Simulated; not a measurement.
Crystal: LuBi.

```
Bi Lu
1.0
     0.00000    3.10197    3.10197
     3.10197    0.00000    3.10197
     3.10197    3.10197    0.00000
Bi Lu
1 1
Cartesian
  0.0000 0.0000 0.0000
  3.1020 3.1020 3.1020
```

The cell comes from a database or a generator and needn't be the stable form of this composition.

| Quantity | Value |
| --- | --- |
| Program | unnamed code |
| Task | single point |
| Functional | PBE |
| Potentials or basis | all-electron LAPW, scalar-relativistic |
| Cutoff | 216 eV (chosen from the basis error) |
| Basis error allowed | 0.001 eV/atom |
| k mesh | 8 × 8 × 8 |
| Occupations | fermi-dirac, width 0.05 eV |
| Spin | no spin polarisation |

On this cell: pressure 0.9 GPa; largest force zero by symmetry; band gap on the k mesh none (metal or under the smearing width).

The same run follows on a disturbed copy (atoms moved at random, drawn with an rms of 0.05 Å):

```
Bi Lu
1.0
     0.00000    3.10197    3.10197
     3.10197    0.00000    3.10197
     3.10197    3.10197    0.00000
Bi Lu
1 1
Cartesian
  -0.0270 0.0260 0.0174
  3.0948 3.1043 3.1539
```

Q: What changes?

A: The energy (extrapolated to zero smearing) moves by +2.5 meV/atom; pressure 1.0 GPa; largest force 0.213 eV/Å; band gap on the k mesh none (metal or under the smearing width).

Forces on the atoms (eV/Å):
```
Bi   0.091 -0.109  0.159
Lu  -0.091  0.109 -0.159
```

Caveats: spin-orbit coupling is left out, which moves the levels of the heavy elements.

Of two timed runs behind this (PBE single point; inputs of 2 atoms), the shorter needed 15 s of wall time and the longer 3.5 min, on one thread of Arm Neoverse V1. Launch command: `dft run input.yaml --threads 1 --pin off --max-ram 3072MiB --backend cpu --events-out ev --progress --plain --runs-dir out`. The hosts were shared, so the times are rough. The program was a development build.
